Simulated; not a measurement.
# ZrPbO3 (Pm-3m): further runs

The runs below take ZrPbO3 through relaxation of cell and atoms, single point, with PBE+D3(BJ), PBE+D4, PBE.

Program: an electronic-structure code. These are calculated values, not measurements. Logs are shortened: lines on timing, memory, paths and dates and some standing lists are left out, and cuts for length are marked.

## Step 1: The crystal as given

It takes space group Pm-3m (No. 221, cubic). The conventional cell has a = 4.209 Å, b = 4.209 Å, c = 4.209 Å, α = 90.00°, β = 90.00°, γ = 90.00°. Around Pb (site symmetry m-3m) lie 12 O at 2.98 Å. Zr (site symmetry m-3m) is surrounded by 6 O at 2.10 Å. Around O (site symmetry 4/mmm) lie 2 Zr at 2.10 Å.

The cell is a database's computed one.

## Step 2: Relaxation of cell and atoms, PBE+D3(BJ)

Input file input.yaml:

```yaml
crystal:
  lattice:
    - [4.208933, 0.0, 0.0]
    - [0.0, 4.208933, 0.0]
    - [0.0, 0.0, 4.208933]
  atoms:
    - { symbol: Pb, position: [0.5, 0.5, 0.5] }
    - { symbol: Zr, position: [0.0, 0.0, 0.0] }
    - { symbol: O, position: [0.0, 0.5, 0.0] }
    - { symbol: O, position: [0.0, 0.0, 0.5] }
    - { symbol: O, position: [0.5, 0.0, 0.0] }
hamiltonian:
  xc: pbe
  pseudopotentials: { kind: paw }
  dispersion: d3bj
kpoints:
  mp_grid: { grid: [6, 6, 6] }
scf:
  occupations: { method: fermi_dirac, width: 0.05 }
output:
  forces: true
  stress: true
  eigenvalues: true
  write_density: true
  write_potential: true
  elf: true
  volumetric_format: npy
relax:
  f_tol: 0.01
  max_steps: 40
  cell: { stress_tol: 0.05 }
```

Potentials or basis: built-in PAW.

Command:

```bash
$ dft run input.yaml --threads 2 --pin off --max-ram 5632MiB --backend cpu --events-out ev --progress --plain --runs-dir out
```

Standard output:

```text
Warning: RAYON_NUM_THREADS=2 ignored (pool sized by the plan → 2); use --threads N
Engine: dft, x86_64-unknown-linux-gnu
Pseudopotentials: kind: paw
Pseudopotential: Pb, paw, valence charge 14, recommended cutoff 420 eV (normal), Pb.paw
Pseudopotential: Zr, paw, valence charge 12, recommended cutoff 420 eV (normal), Zr.paw
Pseudopotential: O, paw, valence charge 6, recommended cutoff 420 eV (normal), O.paw
Functional definition: PBE
  parameter kappa = 0.804
  parameter beta = 0.06672455060314922
  exchange = pbe_x(kappa = kappa, mu = beta*pi^2/3)
  correlation = pbe_c(beta = beta)
Crystal: 5 atoms, lattice volume = 74.562 Å³
Basis set: ecut = 420 eV, 1419 PW (Γ), exchange–correlation on 60×60×60 points (8 copies of the dense FFT grid, shifted against one another)
Bands: 27, of which v1, the nominal top of the filled ones, is band 22 counted from 1 (21 counted from 0)
Symmetry: 48 space group operations
Space group: Pm-3m (ITA 221), of the structure as read, at distance tolerance 4.2e-5 Å
k-points: 20 of 216
Non-local potential: Pb, projectors of the file, l = 0: 2, l = 1: 2, l = 2: 2, l = 3: 2
Non-local potential: Zr, projectors of the file, l = 0: 3, l = 1: 2, l = 2: 2, l = 3: 2
Non-local potential: O, projectors of the file, l = 0: 2, l = 1: 2, l = 2: 1
PAW form: soft (Blöchl's): semilocal exchange-correlation on the pseudo side does not see the compensation charge
PAW one-centre angular grid: Pb, 590 points (default); XC on 64 Gauss nodes
PAW one-centre angular grid: Zr, 590 points (default); XC on 64 Gauss nodes
PAW one-centre angular grid: O, 110 points (default); XC on 64 Gauss nodes
Initial density: superposition of atomic densities (neutral atoms: chi_scale 0, normalization atom), corrected by the library's trained network
Initial wavefunctions: pseudopotential atomic-orbital guess
Functional: x = pbe(κ = 0.804, μ = 0.2195149727645171), c = pbe(β = 0.06672455060314922)
SCF iter   1: F=—  HF=-17798.459808 eV  |F-HF|=—  |Δ(HF+E_count)|=         —  Δρ=1.28e-3  dr2=2.29e-3  ethr=1.77e-3  ⟨swp⟩=6.3  Hψ=2573  notcnv=0
preconditioner: auto → Resta (q_TF=auto, 2.499 Å⁻¹)  ε∞=4.2  [insulator: Δε(μ)=2.304 eV  Ē_g=15.565 eV  σ=0.050 eV  W_gap=1.00  n_scr=18 (ndim 8)  ℏωp=27.9 eV  f_vac=0.000  D(μ)=0.00/eV (n_scr^D=0)  ε∞_Penn≈4.2]
SCF iter   2: F=—  HF=-17798.459347 eV  |F-HF|=—  |Δ(HF+E_count)|=   4.61e-4  Δρ=7.16e-4  dr2=8.65e-4  ethr=5.21e-6  ⟨swp⟩=2.0  Hψ=826  notcnv=0
SCF iter   3: F=—  HF=-17798.459119 eV  |F-HF|=—  |Δ(HF+E_count)|=   2.28e-4  Δρ=2.25e-4  dr2=3.97e-5  ethr=1.97e-6  ⟨swp⟩=2.1  Hψ=726  notcnv=0  defer=5
SCF iter   4: F=—  HF=-17798.459054 eV  |F-HF|=—  |Δ(HF+E_count)|=   6.49e-5  Δρ=5.08e-5  dr2=1.43e-6  ethr=9.02e-8  ⟨swp⟩=2.5  Hψ=978  notcnv=0  defer=5
iter 5 did not close the SCF: its close was put off for the readings that it lacked (scf_convergence_deferred on its scf_iter line)
SCF iter   5: F=-17798.459055 eV  HF=-17798.459055 eV  |F-HF|=4.56e-8  |Δ(HF+E_count)|=   6.47e-7  Δρ=9.90e-6  dr2=8.36e-8  ethr=3.25e-9  ⟨swp⟩=3.0  Hψ=1033  notcnv=0  defer=5
SCF iter   6: F=-17798.459055 eV  HF=-17798.459055 eV  |F-HF|=3.89e-9  |Δ(HF+E_count)|=   6.41e-8  Δρ=2.33e-6  dr2=2.82e-9  ethr=1.90e-10  ⟨swp⟩=9.2  Hψ=3520  notcnv=0
SCF 1 converged in 6 iterations: F = -17798.459055 eV  dr2 = 2.82e-9
relax step   1: F+E_penalty+E_count = -17798.45905503 eV  Δ(F+E_penalty+E_count) = +0.000e0 eV  max|allowed force component| = 2.100e-28 eV/Å  Δτ_max = 0.0000 Å  P = -4.981 GPa  Ω = 74.562 Å³  (6 SCF iters, dr2 threshold 1.00e-7 eV, accepted)
Crystal: 5 atoms, lattice volume = 71.057 Å³
Basis set: ecut = 420 eV, 1357 PW (Γ), exchange–correlation on 60×60×60 points (8 copies of the dense FFT grid, shifted against one another)
Initial density: handed on by an earlier stage of this run
Initial wavefunctions: those handed on with the density
iter 1 solved again at ethr=7.42e-5 eV; its pass at ethr=3.10e-3 eV (dr2=3.27e-2 eV) is discarded
SCF iter   1: F=—  HF=-17798.508834 eV  |F-HF|=—  |Δ(HF+E_count)|=         —  Δρ=6.38e-3  dr2=3.26e-2  ethr=7.42e-5  ⟨swp⟩=1.0  Hψ=3381  notcnv=0
preconditioner: auto → Resta (q_TF=auto, 2.519 Å⁻¹)  ε∞=4.3  [insulator: Δε(μ)=2.541 eV  Ē_g=15.799 eV  σ=0.050 eV  W_gap=1.00  n_scr=18 (ndim 8)  ℏωp=28.5 eV  f_vac=0.000  D(μ)=0.00/eV (n_scr^D=0)  ε∞_Penn≈4.3]
SCF iter   2: F=—  HF=-17798.500921 eV  |F-HF|=—  |Δ(HF+E_count)|=   7.91e-3  Δρ=2.61e-3  dr2=7.80e-3  ethr=7.41e-5  ⟨swp⟩=2.6  Hψ=870  notcnv=0
SCF iter   3: F=—  HF=-17798.498513 eV  |F-HF|=—  |Δ(HF+E_count)|=   2.41e-3  Δρ=5.85e-4  dr2=4.67e-4  ethr=1.77e-5  ⟨swp⟩=2.2  Hψ=816  notcnv=0
[... 60 lines left out ...]
preconditioner: auto → Resta (q_TF=auto, 2.513 Å⁻¹)  ε∞=4.2  [insulator: Δε(μ)=2.384 eV  Ē_g=15.720 eV  σ=0.050 eV  W_gap=1.00  n_scr=18 (ndim 8)  ℏωp=28.3 eV  f_vac=0.000  D(μ)=0.00/eV (n_scr^D=0)  ε∞_Penn≈4.2]
SCF iter   2: F=—  HF=-17798.497945 eV  |F-HF|=—  |Δ(HF+E_count)|=   9.65e-5  Δρ=8.64e-6  dr2=1.05e-8  ethr=1.36e-10  ⟨swp⟩=3.0  Hψ=1334  notcnv=0
SCF iter   3: F=—  HF=-17798.497945 eV  |F-HF|=—  |Δ(HF+E_count)|=   8.07e-9  Δρ=5.31e-6  dr2=4.26e-9  ethr=2.38e-11  ⟨swp⟩=1.0  Hψ=540  notcnv=0
SCF iter   4: F=—  HF=-17798.497945 eV  |F-HF|=—  |Δ(HF+E_count)|=   4.91e-9  Δρ=6.35e-7  dr2=6.18e-11  ethr=9.69e-12  ⟨swp⟩=2.9  Hψ=1062  notcnv=0
iter 5 did not close the SCF: its close was put off for the readings that it lacked (scf_convergence_deferred on its scf_iter line)
SCF iter   5: F=-17798.497945 eV  HF=-17798.497945 eV  |F-HF|=1.09e-11  |Δ(HF+E_count)|=  5.09e-11  Δρ=2.20e-7  dr2=7.79e-12  ethr=1.00e-12  ⟨swp⟩=1.0  Hψ=540  notcnv=0
iter 6 did not close the SCF: its close was put off for the readings that it lacked (scf_convergence_deferred on its scf_iter line)
SCF iter   6: F=-17798.497945 eV  HF=-17798.497945 eV  |F-HF|=7.28e-12  |Δ(HF+E_count)|=  7.28e-12  Δρ=6.40e-8  dr2=6.56e-13  ethr=1.00e-12  ⟨swp⟩=1.0  Hψ=540  notcnv=0
iter 7 did not close the SCF: its close was put off for the readings that it lacked (scf_convergence_deferred on its scf_iter line)
SCF iter   7: F=-17798.497945 eV  HF=-17798.497945 eV  |F-HF|=3.64e-12  |Δ(HF+E_count)|=  3.64e-12  Δρ=2.42e-8  dr2=9.09e-14  ethr=1.00e-12  ⟨swp⟩=1.0  Hψ=540  notcnv=0
iter 8 did not close the SCF: its close was put off for the readings that it lacked (scf_convergence_deferred on its scf_iter line)
SCF iter   8: F=-17798.497945 eV  HF=-17798.497945 eV  |F-HF|=7.28e-12  |Δ(HF+E_count)|=  3.64e-12  Δρ=5.01e-9  dr2=3.63e-15  ethr=1.00e-12  ⟨swp⟩=1.0  Hψ=540  notcnv=0
SCF iter   9: F=-17798.497945 eV  HF=-17798.497945 eV  |F-HF|=1.09e-11  |Δ(HF+E_count)|=  1.09e-11  Δρ=1.61e-9  dr2=3.99e-16  ethr=1.00e-12  ⟨swp⟩=2.0  Hψ=1589  notcnv=0
SCF 7 converged in 9 iterations: F = -17798.497945 eV  dr2 = 3.99e-16
relax step   7: F+E_penalty+E_count = -17798.49794485 eV  Δ(F+E_penalty+E_count) = +3.812e-4 eV  max|allowed force component| = 1.962e-29 eV/Å  Δτ_max = 0.0000 Å  P = -0.004 GPa  Ω = 72.136 Å³  stress off target by 3.70e-3 GPa  SCF on the basis re-selected at this cell (its energy is not comparable with the rows above)  (9 SCF iters)
basis re-selected at this cell: Δ(F+E_penalty+E_count) = +3.812e-4 eV, ΔP = -0.003 GPa vs the last step (what re-selecting the basis moved, of the pressure what is left beyond the Pulay correction that the steps carried, after the strain that the cell walked since its last selection, with what the two solves' SCF thresholds leave and, on support functions, any second-order correction that the steps lacked; it is no measure of the basis error at this ecutwfc). This SCF's stress stands 3.70e-3 GPa from its target on what of the cell is left free (relax.cell.stress_tol is 5.00e-2 GPa) and its largest allowed force component is 1.96e-29 eV/Å (relax.f_tol is 1.00e-2 eV/Å): within both
SCF converged after 9 iterations
Free energy (F): -17798.497945 eV
Harris-Foulkes:  -17798.497945 eV  (|F-HF|=1.09e-11)
Internal energy: -17798.497945 eV  (E = F + TS)
E sigma→0 (E₀):  -17798.497945 eV
Fermi energy:    10.792025 eV
--- Per-component energies (eV) ---
  E_band       = -125.585979
  E_kinetic    = 1147.089051
  E_local      = -2514.440537  (includes V_loc(G=0)·N_el)
  E_nonlocal   = 569.170445
  E_hartree    = 897.636908
  E_xc         = -606.974135
  E_vxc        = -609.548330  (∫ρ·V_xc dr)
  E_paw        = -13828.151147  (= ΣΔE_a)
  E_vpaw       = -513.137970  (= ΣTr[D̂ρ^β])
  E_aug_tail   = 0.007546  (compensation charges beyond the density's cutoff)
  E_ewald      = -3461.585354
  E_disp       = -1.250722  (pairwise vdW)
  E_smearing   = -0.000000  (= −TS)
  E_closure    = 0.000000  (closes the sum)
  Σ components = -17798.497945   (vs F -17798.497945, Δ=0.00e0)
--- Forces (eV/Å), atoms counted from 1 ---
  atom   1  Pb     0.00000000     0.00000000    -0.00000000
  atom   2  Zr    -0.00000000     0.00000000    -0.00000000
  atom   3  O      0.00000000     0.00000000     0.00000000
  atom   4  O     -0.00000000    -0.00000000     0.00000000
  atom   5  O      0.00000000    -0.00000000    -0.00000000
  max |Σ_I F_I| component: 2.81e-29 eV/Å
--- Stress (GPa, compression-positive) ---
       -0.003698       0.000000       0.000000
        0.000000      -0.003698      -0.000000
        0.000000      -0.000000      -0.003698
  P = ⅓ Tr σ = -0.0037 GPa (-0.037 kbar)
--- Band table (eV; the first three rows and the last of 20) ---
  k-point 0: bands = ["-37.4065", "-15.5829", "-15.5829", "-15.5829", "-7.2005", "-6.8243", "-6.8243", "-6.2292", "-6.2292", "-6.2292", "-6.0567", "-6.0567", "3.3310", "7.0678", "7.0678", "7.0678", "8.5619", "8.5619", "8.5619", "9.1400", "9.1400", "9.1400", "13.2800", "13.2800", "13.2800", "15.9624", "15.9624"]
  k-point 1: bands = ["-37.4057", "-15.6544", "-15.5813", "-15.5813", "-7.0965", "-6.7843", "-6.6800", "-6.2338", "-6.2338", "-6.2288", "-6.0989", "-6.0114", "3.1069", "7.0933", "7.0933", "7.1899", "8.3860", "8.3860", "8.4995", "8.5674", "9.0997", "9.0997", "13.2911", "13.7774", "13.7774", "14.6946", "15.8330"]
  k-point 2: bands = ["-37.4040", "-15.7906", "-15.5780", "-15.5780", "-6.9730", "-6.6840", "-6.4078", "-6.2428", "-6.2428", "-6.2278", "-6.2034", "-5.7883", "2.7323", "6.3424", "7.1050", "7.1050", "8.1106", "8.1106", "8.3821", "8.8848", "9.0924", "9.0924", "12.9035", "13.3137", "14.5125", "14.5125", "15.8347"]
  k-point 19: bands = ["-37.3963", "-15.8380", "-15.8380", "-15.8380", "-6.4518", "-6.4518", "-6.4518", "-6.2019", "-6.2019", "-5.3712", "-5.3712", "-5.3712", "3.6025", "5.0855", "5.0855", "5.0855", "5.7072", "5.7072", "6.0681", "9.5342", "9.5342", "9.5342", "15.1973", "15.1973", "15.1973", "16.7144", "16.7144"]
--- Relaxed structure (5 steps of the walk, 5 accepted, 2 SCFs on fresh bases) ---
  F+E_penalty+E_count = -17798.49794485 eV   max|allowed force component| = 1.962e-29 eV/Å   (the final SCF, on the basis selected at the relaxed cell)
  cell:  # Å, volume = 72.1363 Å³
    - [4.1627905892621415, 7.182113750944066e-34, -5.015442563508427e-34]
    - [7.182113750944066e-34, 4.1627905892621415, 0.0]
    - [-5.015442563508427e-34, 0.0, 4.1627905892621415]
  atoms:
    - { symbol: Pb, position: [0.5, 0.5, 0.5] }
    - { symbol: Zr, position: [-1.944721444692824e-35, 9.771271964033129e-36, 6.67306378042202e-37] }
    - { symbol: O, position: [-8.00767653755311e-36, 0.5, 6.67306378042202e-37] }
    - { symbol: O, position: [-8.007676537497591e-36, 1.9065896515548964e-36, 0.5] }
    - { symbol: O, position: [0.5, 2.1449133580535065e-36, 6.673063780075406e-37] }
```

Run time: 12 s. Hardware: 2 threads of Intel Xeon at 2.70GHz, shared host; peak memory 0.42 GiB.

Results:

- Free energy: -17798.4979 eV
- Relaxed volume: 14.43 Å³/atom
- Relaxed cell: a = 4.163 Å, b = 4.163 Å, c = 4.163 Å, α = 90.00°, β = 90.00°, γ = 90.00°
- Space group after relaxing (to 0.05 Å): Pm-3m (No. 221)
- Energy gained by relaxing: 7.8 meV/atom
- Ionic steps: 7
- Pressure after relaxing: 0.0 GPa
- Band gap on the k mesh: 2.38 eV, indirect (least direct gap 2.45 eV)

The path:
| step | energy change (eV) | largest force (eV/Å) | volume (Å³) |
| --- | --- | --- | --- |
| 1 | 0.0000 | 0.0000 | 74.56 |
| 2 | -0.0393 | 0.0000 | 71.06 |
| 3 | -0.0450 | 0.0000 | 72.26 |
| 4 | -0.0452 | 0.0000 | 72.20 |
| 5 | -0.0390 | 0.0000 | 72.20 |
| 6 | -0.0393 | 0.0000 | 72.14 |
| 7 | -0.0389 | 0.0000 | 72.14 |

Final structure:
```
Pb Zr O
1.0
     4.16279    0.00000    0.00000
     0.00000    4.16279    0.00000
     0.00000    0.00000    4.16279
Pb Zr O
1 1 3
Cartesian
  2.0814 2.0814 2.0814
  0.0000 0.0000 0.0000
  0.0000 2.0814 0.0000
  0.0000 0.0000 2.0814
  2.0814 0.0000 0.0000
```

Levels at points of the mesh, in eV from the valence-band top:
```csv
k point,band 19,band 20,band 21,band 22,band 23,band 24,band 25,band 26
"(0.00, 0.00, 0.00)",-1.00,-0.42,-0.42,-0.42,3.72,3.72,3.72,6.40
"(0.00, 0.00, -0.50)",-1.23,-0.45,-0.45,-0.06,2.38,3.77,5.07,5.07
"(0.00, -0.50, -0.50)",-2.03,-1.61,-0.80,0.00,4.33,4.42,4.42,5.87
"(-0.50, -0.50, -0.50)",-3.49,-0.02,-0.02,-0.02,5.64,5.64,5.64,7.16
```

Caveat: the plane-wave basis is chosen anew once the cell has moved, so the energies of steps on either side of that aren't comparable; the pressure holds a Pulay correction of +0.5 GPa for the finite cutoff; spin-orbit coupling is left out, which as a rule narrows the gap of such compounds by several tenths of an eV. A k mesh can miss the band edges.

## Step 3: Relaxation of cell and atoms, PBE+D4

Edit input.yaml of step 2 so:

```diff
@@ -14,3 +14,3 @@
   pseudopotentials: { kind: paw }
-  dispersion: d3bj
+  dispersion: d4
 kpoints:
@@ -23,6 +23,2 @@
   eigenvalues: true
-  write_density: true
-  write_potential: true
-  elf: true
-  volumetric_format: npy
 relax:
```

Potentials or basis: built-in PAW.

Command:

```bash
$ dft run input.yaml --threads 2 --pin off --max-ram 5632MiB --backend cpu --events-out ev --progress --plain --runs-dir out
```

Standard output:

```text
Warning: RAYON_NUM_THREADS=2 ignored (pool sized by the plan → 2); use --threads N
[... 10 set-up lines as earlier in the session ...]
Crystal: 5 atoms, lattice volume = 74.562 Å³
[... 165 lines left out ...]
  k-point 2: bands = ["-37.4213", "-15.8058", "-15.5941", "-15.5941", "-6.9826", "-6.6942", "-6.4210", "-6.2572", "-6.2572", "-6.2423", "-6.2174", "-5.8016", "2.7199", "6.3315", "7.0954", "7.0954", "8.0993", "8.0993", "8.3717", "8.8721", "9.0794", "9.0794", "12.8877", "13.2990", "14.4961", "14.4961", "15.8164"]
  k-point 19: bands = ["-37.4137", "-15.8530", "-15.8530", "-15.8530", "-6.4654", "-6.4654", "-6.4654", "-6.2165", "-6.2165", "-5.3854", "-5.3854", "-5.3854", "3.5881", "5.0782", "5.0782", "5.0782", "5.6980", "5.6980", "6.0565", "9.5224", "9.5224", "9.5224", "15.1798", "15.1798", "15.1798", "16.6948", "16.6948"]
--- Relaxed structure (6 steps of the walk, 5 accepted, 2 SCFs on fresh bases) ---
  F+E_penalty+E_count = -17798.48433615 eV   max|allowed force component| = 4.335e-29 eV/Å   (the final SCF, on the basis selected at the relaxed cell)
  cell:  # Å, volume = 72.1994 Å³
    - [4.1640043969532545, 7.2222372914521344e-34, -2.8888949165808538e-34]
    - [7.2222372914521344e-34, 4.1640043969532545, -6.419766481290786e-35]
    - [-2.8888949165808538e-34, -6.419766481290786e-35, 4.1640043969532545]
  atoms:
    - { symbol: Pb, position: [0.5, 0.5, 0.5] }
    - { symbol: Zr, position: [-1.1439537909226723e-35, 3.2412024085312875e-36, 8.103006017832406e-37] }
    - { symbol: O, position: [-3.8131793028621825e-36, 0.5, 8.10300601894219e-37] }
    - { symbol: O, position: [-5.7197689544975264e-36, -1.048624307542485e-36, 0.5] }
    - { symbol: O, position: [0.5, -5.7197689461458155e-37, 8.10300601894219e-37] }
```

Run time: 15 s. Hardware: 2 threads of Intel Xeon at 2.70GHz, shared host; peak memory 0.42 GiB.

Results:

| Property | Result |
| --- | --- |
| Free energy | -17798.4843 eV |
| Relaxed volume | 14.44 Å³/atom |
| Relaxed cell | a = 4.164 Å, b = 4.164 Å, c = 4.164 Å, α = 90.00°, β = 90.00°, γ = 90.00° |
| Space group after relaxing (to 0.05 Å) | Pm-3m (No. 221) |
| Energy gained by relaxing | 6.0 meV/atom |
| Ionic steps | 7 |
| Pressure after relaxing | 0.0 GPa |
| Band gap on the k mesh | 2.38 eV, indirect (least direct gap 2.45 eV) |

Step by step:
```csv
step,energy change (eV),largest force (eV/Å),volume (Å³)
1,0.0000,0.0000,74.56
2,-0.0331,0.0000,72.72
3,-0.0361,0.0000,72.22
4,-0.0360,0.0000,72.27
5,-0.0298,0.0000,72.27
6,-0.0300,0.0000,72.20
7,-0.0300,0.0000,72.20
```

Final structure:
```
CELL_PARAMETERS angstrom
4.16400 0.00000 0.00000
0.00000 4.16400 0.00000
0.00000 0.00000 4.16400
ATOMIC_POSITIONS crystal
Pb 0.50000 0.50000 0.50000
Zr 0.00000 0.00000 0.00000
O 0.00000 0.50000 0.00000
O 0.00000 0.00000 0.50000
O 0.50000 0.00000 0.00000
```

Caveat: the plane-wave basis is chosen anew once the cell has moved, so the energies of steps on either side of that aren't comparable; the pressure holds a Pulay correction of +0.5 GPa for the finite cutoff; spin-orbit coupling is left out, which as a rule narrows the gap of such compounds by several tenths of an eV.

(Continued in part 2 of 2.)
